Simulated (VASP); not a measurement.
TaSe2:

```
Ta Se
1.0
     3.50985    0.00000    0.00000
    -1.75492    3.03962    0.00000
     0.00000    0.00000    6.59960
Ta Se
1 2
Cartesian
  0.0000 0.0000 0.0000
  0.0000 2.0264 1.6275
  1.7549 1.0132 4.9721
```

The cell is a database's computed one.

| Quantity | Value |
| --- | --- |
| Program | VASP 6.6.1 |
| Task | relaxation of cell and atoms |
| Functional | LDA |
| Potentials or basis | VASP PAW LDA potentials, release 64 (Ta_pv, Se) |
| Cutoff | 600 eV |
| k mesh | 9 × 9 × 4 |
| Occupations | fermi-dirac, width 0.05 eV |
| Spin | no spin polarisation |

At the start: pressure -4.6 GPa; volume 23.47 Å³/atom.

Question: How do energy, volume and symmetry change on relaxing?

Answer: Over 21 steps the energy falls by 41.0 meV/atom and the volume is 20.45 Å³/atom (-12.9 %); space group P-3m1 (No. 164, to 0.05 Å).

Step by step:
| step | energy change (eV) | largest force (eV/Å) | pressure (GPa) | volume (Å³) |
| --- | --- | --- | --- | --- |
| 1 | 0.0000 | 0.1336 | -4.61 | 70.41 |
| 2 | 0.0327 | 1.4841 | 7.44 | 63.75 |
| 3 | -0.0479 | 0.5230 | 0.05 | 67.40 |
| 4 | -0.0746 | 0.3081 | -0.10 | 66.41 |
| 5 | -0.0803 | 0.1489 | -0.12 | 65.77 |
| 6 | -0.0857 | 0.1270 | -0.29 | 65.49 |
| 7 | -0.1001 | 0.0633 | -0.73 | 64.62 |
| 8 | -0.1182 | 0.0672 | -1.29 | 62.87 |
| 9 | -0.1197 | 0.1384 | -1.41 | 62.07 |
| 10 | -0.1219 | 0.0442 | -0.42 | 61.38 |
| 11 | -0.1219 | 0.0331 | -0.33 | 61.30 |
| 12 | -0.1219 | 0.0296 | -0.28 | 61.27 |
| 13 | -0.1222 | 0.0238 | -0.21 | 61.27 |
| 14 | -0.1229 | 0.0038 | 0.00 | 61.28 |
| 15 | -0.1224 | 0.0344 | 0.45 | 61.29 |
| 16 | -0.1230 | 0.0109 | 0.15 | 61.29 |
| 17 | -0.1230 | 0.0081 | 0.12 | 61.28 |
| 18 | -0.1230 | 0.0080 | 0.13 | 61.28 |
| 19 | -0.1230 | 0.0088 | 0.15 | 61.28 |
| 20 | -0.1230 | 0.0141 | -0.03 | 61.38 |
| 21 | -0.1230 | 0.0057 | 0.02 | 61.35 |

Final structure:
```
Ta Se
1.0
     3.39915    0.00000    0.00000
    -1.69958    2.94375    0.00000
     0.00000    0.00000    6.13088
Ta Se
1 2
Cartesian
  0.0000 0.0000 0.0000
  0.0000 1.9625 1.6623
  1.6996 0.9813 4.4686
```

The LDA cell relaxation behind this (3 atoms in its input) took 3.8 min on one MPI rank of Intel Xeon 6975P-C (Granite Rapids). The command was `mpirun -np 1 vasp_std > vasp.out`. The host was shared with other jobs.
